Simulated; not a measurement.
The system is Bi2Pd (Froodite).

```
CELL_PARAMETERS angstrom
6.37000 -2.12500 0.00000
6.37000 2.12500 0.00000
-1.23385 0.00000 5.52900
ATOMIC_POSITIONS crystal
Bi 0.42400 0.42400 0.20400
Bi 0.57600 0.57600 0.79600
Bi 0.84400 0.84400 0.67900
Bi 0.15600 0.15600 0.32100
Pd 0.77400 0.77400 0.18000
Pd 0.22600 0.22600 0.82000
```

```yaml
Program: an electronic-structure code
Task: single point
Functional: PBEsol
Potentials_or_basis: built-in PAW
Cutoff: "420 eV (not typed: the program's choice for these potentials)"
k_mesh: 7 × 7 × 5
Occupations: fermi-dirac, width 0.05 eV
Spin: no spin polarisation
```

On this cell: pressure -0.1 GPa; largest force 0.506 eV/Å; band gap on the k mesh none (metal or under the smearing width).

The same run follows on a disturbed copy (atoms moved at random, drawn with an rms of 0.05 Å):

```
CELL_PARAMETERS angstrom
6.37000 -2.12500 0.00000
6.37000 2.12500 0.00000
-1.23385 0.00000 5.52900
ATOMIC_POSITIONS crystal
Bi 0.42551 0.42692 0.20673
Bi 0.57651 0.56535 0.78824
Bi 0.84935 0.83755 0.67301
Bi 0.16380 0.15286 0.31735
Pd 0.76743 0.78576 0.18418
Pd 0.23157 0.22332 0.82457
```

Q: What changes?

A: The energy (extrapolated to zero smearing) moves by +7.0 meV/atom; pressure -0.3 GPa; largest force 0.869 eV/Å; band gap on the k mesh none (metal or under the smearing width).

Forces on the atoms (eV/Å):
```
Bi   0.021  0.077 -0.095
Bi   0.305  0.020  0.159
Bi   0.042  0.011  0.543
Bi  -0.210  0.215 -0.144
Pd   0.035 -0.370 -0.785
Pd  -0.192  0.047  0.323
```

Stress tensor (GPa, compression positive):
```
-0.35 -0.21 -0.40
-0.21 -0.79 -0.11
-0.40 -0.11  0.24
```

Caveats: spin-orbit coupling is left out, which moves the levels of the heavy elements; the PAW data sets come from PBE, with cores solved anew for the run's functional, which leaves a small shift of forces and pressure.

Time and hardware: of two timed runs behind this (PBEsol single point; inputs of 6 atoms), the shorter needed 25 s of wall time and the longer 68 s, on one thread of Intel Xeon at 2.3 GHz. Launch command: `dft run input.yaml --threads 1 --pin off --max-ram 3584MiB --backend cpu --events-out ev --progress --plain --runs-dir out`. The hosts were shared, and the program was a development build.
